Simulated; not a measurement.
A run of the program is set up as follows.

File input.yaml:

```yaml
crystal:
  lattice:
    - [1.58090606, -4.24111568, 0.0]
    - [1.58090606, 4.24111568, 0.0]
    - [0.0, 0.0, 3.0951265]
  atoms:
    - { symbol: W, position: [0.14461477, 0.85538523, 0.25] }
    - { symbol: W, position: [0.85538523, 0.14461477, 0.75] }
    - { symbol: B, position: [0.43897816, 0.56102184, 0.25] }
    - { symbol: B, position: [0.56102184, 0.43897816, 0.75] }
hamiltonian:
  xc: blyp
  pseudopotentials: { kind: paw }
kpoints:
  mp_grid: { grid: [9, 9, 9] }
  band_path:
    path:
      - [[0.0, 0.0, 0.0], [0.2847369673, 0.2847369673, 0.0], [0.0, 0.5, 0.0], [0.0, 0.5, 0.5], [0.2847369673, 0.2847369673, 0.5], [0.0, 0.0, 0.5], [0.0, 0.0, 0.0], [-0.5, 0.5, 0.0], [-0.2847369673, 0.7152630327, 0.0], [-0.2847369673, 0.7152630327, 0.5], [-0.5, 0.5, 0.5], [-0.5, 0.5, 0.0]]
      - [[0.0, 0.0, 0.5], [-0.5, 0.5, 0.5]]
    npoints: 14
scf:
  occupations: { method: fermi_dirac, width: 0.05 }
  n_extra_bands: 10
output:
  forces: true
  stress: true
  eigenvalues: true
  fatbands: false
```

Potentials or basis: built-in PAW.

Command:

```sh
$ dft run input.yaml --threads 2 --pin off --max-ram 5632MiB --backend cpu --events-out ev --progress --plain --runs-dir out
```

Q: Predict the band gap on the k mesh.

A: None (metal or under the smearing width).

Q: What does it give for the largest force?

A: 0.129 eV/Å.

Q: What does it give for the pressure?

A: 14.6 GPa.

Forces in eV/Å, atoms in the order of the input:
```
W    0.000 -0.129  0.000
W    0.000  0.129  0.000
B    0.000 -0.093  0.000
B    0.000  0.093  0.000
```

Caveat: spin-orbit coupling is left out, which moves the levels of the heavy elements; the PAW data sets come from PBE, with cores solved anew for the run's functional, which leaves a small shift of forces and pressure.
